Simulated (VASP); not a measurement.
# TiRh (Pm-3m) in VASP: notebook, part 2 of 7

VASP 6.6.1. The steps go on from the part before.

## (10) Equation of state, LDA, 14.66 Å³/atom

The input, INCAR:

```
PREC = Accurate ; ENCUT = 460
EDIFF = 1E-6 ; ISMEAR = -1
SIGMA = 0.15 ; LREAL = False
LASPH = True ; NELM = 100
ALGO = Normal ; ISIF = 2
LWAVE = False ; LCHARG = False
ADDGRID = False
```

The input, KPOINTS:

```
regular mesh
0
Gamma
  2 2 2
```

The input, POSCAR:

```
TiRh
1.0
    3.0837331616      0.0000000000      0.0000000000
    0.0000000000      3.0837331616      0.0000000000
    0.0000000000      0.0000000000      3.0837331616
Rh Ti
1 1
Direct
    0.0000000000      0.0000000000      0.0000000000
    0.5000000000      0.5000000000      0.5000000000
```

Started as:

```sh
> cat potpaw_LDA.64/Rh_pv/POTCAR potpaw_LDA.64/Ti_sv/POTCAR > POTCAR
> mpirun -np 1 vasp_std > vasp.out
```

Wall time 3.3 s (1 thread of Intel Xeon 6975P-C (Granite Rapids), shared host); peak memory 0.12 GiB.

These settings aren't checked as converged: the numbers below hold their error.

What came out:

* Free energy: -17.2661 eV
* Pressure: -2.9 GPa
* Band gap on the k mesh: none (metal or under the smearing width)

Caveat: the k mesh is coarse (spacing up to 1.02 Å⁻¹), so the values aren't converged.

## (11) Equation of state, LDA, 15.57 Å³/atom

INCAR is that of step 10.

KPOINTS is that of step 10.

The input, POSCAR:

```
TiRh
1.0
    3.1460475902      0.0000000000      0.0000000000
    0.0000000000      3.1460475902      0.0000000000
    0.0000000000      0.0000000000      3.1460475902
Rh Ti
1 1
Direct
    0.0000000000      0.0000000000      0.0000000000
    0.5000000000      0.5000000000      0.5000000000
```

Started as:

```sh
> cat potpaw_LDA.64/Rh_pv/POTCAR potpaw_LDA.64/Ti_sv/POTCAR > POTCAR
> mpirun -np 1 vasp_std > vasp.out
```

Wall time 3.7 s (1 thread of Intel Xeon 6975P-C (Granite Rapids), shared host); peak memory 0.12 GiB.

These settings aren't checked as converged: the numbers below hold their error.

Results:

| Quantity | Value |
| --- | --- |
| Free energy | -17.1844 eV |
| Pressure | -11.7 GPa |
| Band gap on the k mesh | none (metal or under the smearing width) |

Caveat: the k mesh is coarse (spacing up to 1.00 Å⁻¹), so the values aren't converged.

## (12) Equation of state, LDA, 14.66 Å³/atom

INCAR: that of step 11 with these lines changed.

```diff
@@ -1,2 +1,2 @@
-PREC = Accurate ; ENCUT = 460
+PREC = Accurate ; ENCUT = 220
 EDIFF = 1E-6 ; ISMEAR = -1
```

The input, KPOINTS:

```
regular mesh
0
Gamma
  3 3 3
```

The input, POSCAR:

```
TiRh
1.0
    3.0837331616      0.0000000000      0.0000000000
    0.0000000000      3.0837331616      0.0000000000
    0.0000000000      0.0000000000      3.0837331616
Rh Ti
1 1
Direct
    0.0000000000      0.0000000000      0.0000000000
    0.5000000000      0.5000000000      0.5000000000
```

Potentials or basis: VASP PAW LDA potentials, release 64 (Rh_pv, Ti_sv).

Started as:

```sh
> cat potpaw_LDA.64/Rh_pv/POTCAR potpaw_LDA.64/Ti_sv/POTCAR > POTCAR
> mpirun -np 1 vasp_std > vasp.out
```

Run time: 2.5 s. Hardware: 1 thread of Intel Xeon 6975P-C (Granite Rapids), shared host; peak memory 0.1 GiB.

The run converged, but a check on its numbers failed (symmetry, net force, bounds or a known fault of this set-up), so they aren't taken as properties of the crystal.

Caveat: the k mesh is coarse (spacing up to 0.68 Å⁻¹), so the values aren't converged; the cutoff lies under the usual one of these potentials, so the numbers hold a large basis-set error; the cell as given lies far from equilibrium.

## (13) Equation of state, LDA, 15.57 Å³/atom

INCAR is that of step 12.

KPOINTS is that of step 12.

The input, POSCAR:

```
TiRh
1.0
    3.1460475902      0.0000000000      0.0000000000
    0.0000000000      3.1460475902      0.0000000000
    0.0000000000      0.0000000000      3.1460475902
Rh Ti
1 1
Direct
    0.0000000000      0.0000000000      0.0000000000
    0.5000000000      0.5000000000      0.5000000000
```

Started as:

```sh
> cat potpaw_LDA.64/Rh_pv/POTCAR potpaw_LDA.64/Ti_sv/POTCAR > POTCAR
> mpirun -np 1 vasp_std > vasp.out
```

It took 2.5 s on 1 thread of Intel Xeon 6975P-C (Granite Rapids), shared host; peak memory 0.1 GiB.

The run converged, but a check on its numbers failed (symmetry, net force, bounds or a known fault of this set-up), so they aren't taken as properties of the crystal.

Caveat: the k mesh is coarse (spacing up to 0.67 Å⁻¹), so the values aren't converged; the cutoff lies under the usual one of these potentials, so the numbers hold a large basis-set error; the cell as given lies far from equilibrium.

## (14) Equation of state, LDA, 14.66 Å³/atom

INCAR: that of step 13 with these lines changed.

```diff
@@ -1,2 +1,2 @@
-PREC = Accurate ; ENCUT = 220
+PREC = Accurate ; ENCUT = 520
 EDIFF = 1E-6 ; ISMEAR = -1
```

The input, KPOINTS:

```
regular mesh
0
Gamma
  2 2 2
```

The input, POSCAR:

```
TiRh
1.0
    3.0837331616      0.0000000000      0.0000000000
    0.0000000000      3.0837331616      0.0000000000
    0.0000000000      0.0000000000      3.0837331616
Rh Ti
1 1
Direct
    0.0000000000      0.0000000000      0.0000000000
    0.5000000000      0.5000000000      0.5000000000
```

Started as:

```sh
> cat potpaw_LDA.64/Rh_pv/POTCAR potpaw_LDA.64/Ti_sv/POTCAR > POTCAR
> mpirun -np 1 vasp_std > vasp.out
```

Wall time 3.5 s (1 thread of Intel Xeon 6975P-C (Granite Rapids), shared host); peak memory 0.11 GiB.

The run converged, but some of its settings lie outside the range that counts as converged, so its numbers aren't taken as properties of the crystal.

What came out:

```
Free energy            : -17.2676 eV
Pressure               : -2.7 GPa
Band gap on the k mesh : none (metal or under the smearing width)
```

Caveat: the k mesh is coarse (spacing up to 1.02 Å⁻¹), so the values aren't converged.

## (15) Equation of state, LDA, 15.57 Å³/atom

INCAR is that of step 14.

KPOINTS is that of step 14.

The input, POSCAR:

```
TiRh
1.0
    3.1460475902      0.0000000000      0.0000000000
    0.0000000000      3.1460475902      0.0000000000
    0.0000000000      0.0000000000      3.1460475902
Rh Ti
1 1
Direct
    0.0000000000      0.0000000000      0.0000000000
    0.5000000000      0.5000000000      0.5000000000
```

Potentials or basis: VASP PAW LDA potentials, release 64 (Rh_pv, Ti_sv).

Started as:

```sh
> cat potpaw_LDA.64/Rh_pv/POTCAR potpaw_LDA.64/Ti_sv/POTCAR > POTCAR
> mpirun -np 1 vasp_std > vasp.out
```

It took 3.8 s on 1 thread of Intel Xeon 6975P-C (Granite Rapids), shared host; peak memory 0.11 GiB.

These settings aren't checked as converged: the numbers below hold their error.

Results:

```yaml
Free_energy: -17.1853 eV
Pressure: -11.5 GPa
Band_gap_on_the_k_mesh: none (metal or under the smearing width)
```

Caveat: the k mesh is coarse (spacing up to 1.00 Å⁻¹), so the values aren't converged.

## (16) Equation of state, LDA, 14.66 Å³/atom

INCAR: that of step 15 with these lines changed.

```diff
@@ -1,2 +1,2 @@
-PREC = Accurate ; ENCUT = 520
+PREC = Accurate ; ENCUT = 280
 EDIFF = 1E-6 ; ISMEAR = -1
```

The input, KPOINTS:

```
regular mesh
0
Gamma
  3 3 3
```

The input, POSCAR:

```
TiRh
1.0
    3.0837331616      0.0000000000      0.0000000000
    0.0000000000      3.0837331616      0.0000000000
    0.0000000000      0.0000000000      3.0837331616
Rh Ti
1 1
Direct
    0.0000000000      0.0000000000      0.0000000000
    0.5000000000      0.5000000000      0.5000000000
```

Started as:

```sh
> cat potpaw_LDA.64/Rh_pv/POTCAR potpaw_LDA.64/Ti_sv/POTCAR > POTCAR
> mpirun -np 1 vasp_std > vasp.out
```

Wall time 3.4 s (1 thread of Intel Xeon 6975P-C (Granite Rapids), shared host); peak memory 0.1 GiB.

These settings aren't checked as converged: the numbers below hold their error.

Results:

```yaml
Free_energy: -19.0619 eV
Band_gap_on_the_k_mesh: none (metal or under the smearing width)
```

Caveat: the k mesh is coarse (spacing up to 0.68 Å⁻¹), so the values aren't converged; the cutoff is under 1.25 times the usual one of these potentials, so pressure, stress and relaxed cells hold a basis-set (Pulay) error.

## (17) Equation of state, LDA, 15.57 Å³/atom

INCAR is that of step 16.

KPOINTS is that of step 16.

The input, POSCAR:

```
TiRh
1.0
    3.1460475902      0.0000000000      0.0000000000
    0.0000000000      3.1460475902      0.0000000000
    0.0000000000      0.0000000000      3.1460475902
Rh Ti
1 1
Direct
    0.0000000000      0.0000000000      0.0000000000
    0.5000000000      0.5000000000      0.5000000000
```

Started as:

```sh
> cat potpaw_LDA.64/Rh_pv/POTCAR potpaw_LDA.64/Ti_sv/POTCAR > POTCAR
> mpirun -np 1 vasp_std > vasp.out
```

Wall time 2.6 s (1 thread of Intel Xeon 6975P-C (Granite Rapids), shared host); peak memory 0.1 GiB.

These settings aren't checked as converged: the numbers below hold their error.

What came out:

```
Free energy            : -18.9050 eV
Band gap on the k mesh : none (metal or under the smearing width)
```

Caveat: the k mesh is coarse (spacing up to 0.67 Å⁻¹), so the values aren't converged; the cutoff is under 1.25 times the usual one of these potentials, so pressure, stress and relaxed cells hold a basis-set (Pulay) error.

## (18) Equation of state, LDA, 14.66 Å³/atom

INCAR: that of step 17 with these lines changed.

```diff
@@ -1,2 +1,2 @@
-PREC = Accurate ; ENCUT = 280
+PREC = Accurate ; ENCUT = 650
 EDIFF = 1E-6 ; ISMEAR = -1
```

The input, KPOINTS:

```
regular mesh
0
Gamma
  2 2 2
```

The input, POSCAR:

```
TiRh
1.0
    3.0837331616      0.0000000000      0.0000000000
    0.0000000000      3.0837331616      0.0000000000
    0.0000000000      0.0000000000      3.0837331616
Rh Ti
1 1
Direct
    0.0000000000      0.0000000000      0.0000000000
    0.5000000000      0.5000000000      0.5000000000
```

Potentials or basis: VASP PAW LDA potentials, release 64 (Rh_pv, Ti_sv).

Started as:

```sh
> cat potpaw_LDA.64/Rh_pv/POTCAR potpaw_LDA.64/Ti_sv/POTCAR > POTCAR
> mpirun -np 1 vasp_std > vasp.out
```

It took 4.5 s on 1 thread of Intel Xeon 6975P-C (Granite Rapids), shared host; peak memory 0.13 GiB.

These settings aren't checked as converged: the numbers below hold their error.

What came out:

```
Free energy            : -17.2675 eV
Pressure               : -2.8 GPa
Band gap on the k mesh : none (metal or under the smearing width)
```

Caveat: the k mesh is coarse (spacing up to 1.02 Å⁻¹), so the values aren't converged.

## (19) Equation of state, LDA, 15.57 Å³/atom

INCAR is that of step 18.

KPOINTS is that of step 18.

The input, POSCAR:

```
TiRh
1.0
    3.1460475902      0.0000000000      0.0000000000
    0.0000000000      3.1460475902      0.0000000000
    0.0000000000      0.0000000000      3.1460475902
Rh Ti
1 1
Direct
    0.0000000000      0.0000000000      0.0000000000
    0.5000000000      0.5000000000      0.5000000000
```

Started as:

```sh
> cat potpaw_LDA.64/Rh_pv/POTCAR potpaw_LDA.64/Ti_sv/POTCAR > POTCAR
> mpirun -np 1 vasp_std > vasp.out
```

It took 4 s on 1 thread of Intel Xeon 6975P-C (Granite Rapids), shared host; peak memory 0.13 GiB.

The run converged, but some of its settings lie outside the range that counts as converged, so its numbers aren't taken as properties of the crystal.

What came out:

| Item | Value |
| --- | --- |
| Free energy | -17.1854 eV |
| Pressure | -11.6 GPa |
| Band gap on the k mesh | none (metal or under the smearing width) |

Caveat: the k mesh is coarse (spacing up to 1.00 Å⁻¹), so the values aren't converged.

## (20) Equation of state, LDA, 14.66 Å³/atom

INCAR: that of step 19 with these lines changed.

```diff
@@ -1,2 +1,2 @@
-PREC = Accurate ; ENCUT = 650
+PREC = Accurate ; ENCUT = 340
 EDIFF = 1E-6 ; ISMEAR = -1
```

The input, KPOINTS:

```
regular mesh
0
Gamma
  3 3 3
```

The input, POSCAR:

```
TiRh
1.0
    3.0837331616      0.0000000000      0.0000000000
    0.0000000000      3.0837331616      0.0000000000
    0.0000000000      0.0000000000      3.0837331616
Rh Ti
1 1
Direct
    0.0000000000      0.0000000000      0.0000000000
    0.5000000000      0.5000000000      0.5000000000
```

Started as:

```sh
> cat potpaw_LDA.64/Rh_pv/POTCAR potpaw_LDA.64/Ti_sv/POTCAR > POTCAR
> mpirun -np 1 vasp_std > vasp.out
```

It took 3.1 s on 1 thread of Intel Xeon 6975P-C (Granite Rapids), shared host; peak memory 0.11 GiB.

The run converged, but some of its settings lie outside the range that counts as converged, so its numbers aren't taken as properties of the crystal.

Results:

```
Free energy            : -19.0536 eV
Pressure               : -10.5 GPa
Band gap on the k mesh : none (metal or under the smearing width)
```

Caveat: the k mesh is coarse (spacing up to 0.68 Å⁻¹), so the values aren't converged; the cutoff is under 1.25 times the usual one of these potentials, so pressure, stress and relaxed cells hold a basis-set (Pulay) error.

## (21) Equation of state, LDA, 15.57 Å³/atom

INCAR is that of step 20.

KPOINTS is that of step 20.

The input, POSCAR:

```
TiRh
1.0
    3.1460475902      0.0000000000      0.0000000000
    0.0000000000      3.1460475902      0.0000000000
    0.0000000000      0.0000000000      3.1460475902
Rh Ti
1 1
Direct
    0.0000000000      0.0000000000      0.0000000000
    0.5000000000      0.5000000000      0.5000000000
```

Potentials or basis: VASP PAW LDA potentials, release 64 (Rh_pv, Ti_sv).

Started as:

```sh
> cat potpaw_LDA.64/Rh_pv/POTCAR potpaw_LDA.64/Ti_sv/POTCAR > POTCAR
> mpirun -np 1 vasp_std > vasp.out
```

It took 3.1 s on 1 thread of Intel Xeon 6975P-C (Granite Rapids), shared host; peak memory 0.11 GiB.

The run converged, but some of its settings lie outside the range that counts as converged, so its numbers aren't taken as properties of the crystal.

What came out:

* Free energy: -18.8994 eV
* Pressure: -19.9 GPa
* Band gap on the k mesh: none (metal or under the smearing width)

Caveat: the k mesh is coarse (spacing up to 0.67 Å⁻¹), so the values aren't converged; the cutoff is under 1.25 times the usual one of these potentials, so pressure, stress and relaxed cells hold a basis-set (Pulay) error.

## (22) Equation of state, LDA, 14.66 Å³/atom

INCAR: that of step 21 with these lines changed.

```diff
@@ -1,2 +1,2 @@
-PREC = Accurate ; ENCUT = 340
+PREC = Accurate ; ENCUT = 220
 EDIFF = 1E-6 ; ISMEAR = -1
```

The input, KPOINTS:

```
regular mesh
0
Gamma
  4 4 4
```

The input, POSCAR:

```
TiRh
1.0
    3.0837331616      0.0000000000      0.0000000000
    0.0000000000      3.0837331616      0.0000000000
    0.0000000000      0.0000000000      3.0837331616
Rh Ti
1 1
Direct
    0.0000000000      0.0000000000      0.0000000000
    0.5000000000      0.5000000000      0.5000000000
```

Started as:

```sh
> cat potpaw_LDA.64/Rh_pv/POTCAR potpaw_LDA.64/Ti_sv/POTCAR > POTCAR
> mpirun -np 1 vasp_std > vasp.out
```

It took 2.6 s on 1 thread of Intel Xeon 6975P-C (Granite Rapids), shared host; peak memory 0.1 GiB.

The run converged, but a check on its numbers failed (symmetry, net force, bounds or a known fault of this set-up), so they aren't taken as properties of the crystal.

Caveat: the k mesh is coarse (spacing up to 0.51 Å⁻¹), so the values aren't converged; the cutoff lies under the usual one of these potentials, so the numbers hold a large basis-set error; the cell as given lies far from equilibrium.

## (23) Equation of state, LDA, 15.57 Å³/atom

INCAR is that of step 22.

KPOINTS is that of step 22.

The input, POSCAR:

```
TiRh
1.0
    3.1460475902      0.0000000000      0.0000000000
    0.0000000000      3.1460475902      0.0000000000
    0.0000000000      0.0000000000      3.1460475902
Rh Ti
1 1
Direct
    0.0000000000      0.0000000000      0.0000000000
    0.5000000000      0.5000000000      0.5000000000
```

Started as:

```sh
> cat potpaw_LDA.64/Rh_pv/POTCAR potpaw_LDA.64/Ti_sv/POTCAR > POTCAR
> mpirun -np 1 vasp_std > vasp.out
```

Run time: 2.7 s. Hardware: 1 thread of Intel Xeon 6975P-C (Granite Rapids), shared host; peak memory 0.1 GiB.

The run converged, but a check on its numbers failed (symmetry, net force, bounds or a known fault of this set-up), so they aren't taken as properties of the crystal.

Caveat: the k mesh is coarse (spacing up to 0.50 Å⁻¹), so the values aren't converged; the cutoff lies under the usual one of these potentials, so the numbers hold a large basis-set error; the cell as given lies far from equilibrium.

## (24) Equation of state, LDA, 14.66 Å³/atom

INCAR: that of step 23 with these lines changed.

```diff
@@ -1,2 +1,2 @@
-PREC = Accurate ; ENCUT = 220
+PREC = Accurate ; ENCUT = 460
 EDIFF = 1E-6 ; ISMEAR = -1
```

The input, KPOINTS:

```
regular mesh
0
Gamma
  3 3 3
```

The input, POSCAR:

```
TiRh
1.0
    3.0837331616      0.0000000000      0.0000000000
    0.0000000000      3.0837331616      0.0000000000
    0.0000000000      0.0000000000      3.0837331616
Rh Ti
1 1
Direct
    0.0000000000      0.0000000000      0.0000000000
    0.5000000000      0.5000000000      0.5000000000
```

Potentials or basis: VASP PAW LDA potentials, release 64 (Rh_pv, Ti_sv).

Started as:

```sh
> cat potpaw_LDA.64/Rh_pv/POTCAR potpaw_LDA.64/Ti_sv/POTCAR > POTCAR
> mpirun -np 1 vasp_std > vasp.out
```

Run time: 3.7 s. Hardware: 1 thread of Intel Xeon 6975P-C (Granite Rapids), shared host; peak memory 0.11 GiB.

These settings aren't checked as converged: the numbers below hold their error.

What came out:

```yaml
Free_energy: -19.0695 eV
Pressure: -9.4 GPa
Band_gap_on_the_k_mesh: none (metal or under the smearing width)
```

Caveat: the k mesh is coarse (spacing up to 0.68 Å⁻¹), so the values aren't converged.

## (25) Equation of state, LDA, 15.57 Å³/atom

INCAR is that of step 24.

KPOINTS is that of step 24.

The input, POSCAR:

```
TiRh
1.0
    3.1460475902      0.0000000000      0.0000000000
    0.0000000000      3.1460475902      0.0000000000
    0.0000000000      0.0000000000      3.1460475902
Rh Ti
1 1
Direct
    0.0000000000      0.0000000000      0.0000000000
    0.5000000000      0.5000000000      0.5000000000
```

Started as:

```sh
> cat potpaw_LDA.64/Rh_pv/POTCAR potpaw_LDA.64/Ti_sv/POTCAR > POTCAR
> mpirun -np 1 vasp_std > vasp.out
```

It took 3.3 s on 1 thread of Intel Xeon 6975P-C (Granite Rapids), shared host; peak memory 0.11 GiB.

The run converged, but some of its settings lie outside the range that counts as converged, so its numbers aren't taken as properties of the crystal.

Results:

| Item | Value |
| --- | --- |
| Free energy | -18.9089 eV |
| Pressure | -19.0 GPa |
| Band gap on the k mesh | none (metal or under the smearing width) |

Caveat: the k mesh is coarse (spacing up to 0.67 Å⁻¹), so the values aren't converged.

## (26) Equation of state, LDA, 14.66 Å³/atom

INCAR: that of step 25 with these lines changed.

```diff
@@ -1,2 +1,2 @@
-PREC = Accurate ; ENCUT = 460
+PREC = Accurate ; ENCUT = 280
 EDIFF = 1E-6 ; ISMEAR = -1
```

The input, KPOINTS:

```
regular mesh
0
Gamma
  4 4 4
```

The input, POSCAR:

```
TiRh
1.0
    3.0837331616      0.0000000000      0.0000000000
    0.0000000000      3.0837331616      0.0000000000
    0.0000000000      0.0000000000      3.0837331616
Rh Ti
1 1
Direct
    0.0000000000      0.0000000000      0.0000000000
    0.5000000000      0.5000000000      0.5000000000
```

Started as:

```sh
> cat potpaw_LDA.64/Rh_pv/POTCAR potpaw_LDA.64/Ti_sv/POTCAR > POTCAR
> mpirun -np 1 vasp_std > vasp.out
```

Wall time 3.5 s (1 thread of Intel Xeon 6975P-C (Granite Rapids), shared host); peak memory 0.11 GiB.

The run converged, but some of its settings lie outside the range that counts as converged, so its numbers aren't taken as properties of the crystal.

What came out:

```yaml
Free_energy: -18.7078 eV
Band_gap_on_the_k_mesh: none (metal or under the smearing width)
```

Caveat: the k mesh is coarse (spacing up to 0.51 Å⁻¹), so the values aren't converged; the cutoff is under 1.25 times the usual one of these potentials, so pressure, stress and relaxed cells hold a basis-set (Pulay) error.

## (27) Equation of state, LDA, 15.57 Å³/atom

INCAR is that of step 26.

KPOINTS is that of step 26.

The input, POSCAR:

```
TiRh
1.0
    3.1460475902      0.0000000000      0.0000000000
    0.0000000000      3.1460475902      0.0000000000
    0.0000000000      0.0000000000      3.1460475902
Rh Ti
1 1
Direct
    0.0000000000      0.0000000000      0.0000000000
    0.5000000000      0.5000000000      0.5000000000
```

Potentials or basis: VASP PAW LDA potentials, release 64 (Rh_pv, Ti_sv).

Started as:

```sh
> cat potpaw_LDA.64/Rh_pv/POTCAR potpaw_LDA.64/Ti_sv/POTCAR > POTCAR
> mpirun -np 1 vasp_std > vasp.out
```

Wall time 3.4 s (1 thread of Intel Xeon 6975P-C (Granite Rapids), shared host); peak memory 0.11 GiB.

These settings aren't checked as converged: the numbers below hold their error.

What came out:

```yaml
Free_energy: -18.5839 eV
Band_gap_on_the_k_mesh: none (metal or under the smearing width)
```

Caveat: the k mesh is coarse (spacing up to 0.50 Å⁻¹), so the values aren't converged; the cutoff is under 1.25 times the usual one of these potentials, so pressure, stress and relaxed cells hold a basis-set (Pulay) error.

## (28) Equation of state, LDA, 14.66 Å³/atom

INCAR: that of step 27 with these lines changed.

```diff
@@ -1,2 +1,2 @@
-PREC = Accurate ; ENCUT = 280
+PREC = Accurate ; ENCUT = 520
 EDIFF = 1E-6 ; ISMEAR = -1
```

The input, KPOINTS:

```
regular mesh
0
Gamma
  3 3 3
```

The input, POSCAR:

```
TiRh
1.0
    3.0837331616      0.0000000000      0.0000000000
    0.0000000000      3.0837331616      0.0000000000
    0.0000000000      0.0000000000      3.0837331616
Rh Ti
1 1
Direct
    0.0000000000      0.0000000000      0.0000000000
    0.5000000000      0.5000000000      0.5000000000
```

Started as:

```sh
> cat potpaw_LDA.64/Rh_pv/POTCAR potpaw_LDA.64/Ti_sv/POTCAR > POTCAR
> mpirun -np 1 vasp_std > vasp.out
```

Run time: 3.2 s. Hardware: 1 thread of Intel Xeon 6975P-C (Granite Rapids), shared host; peak memory 0.12 GiB.

These settings aren't checked as converged: the numbers below hold their error.

What came out:

* Free energy: -19.0705 eV
* Pressure: -9.3 GPa
* Band gap on the k mesh: none (metal or under the smearing width)

Caveat: the k mesh is coarse (spacing up to 0.68 Å⁻¹), so the values aren't converged.

(Part 2 of 7 ends here.)
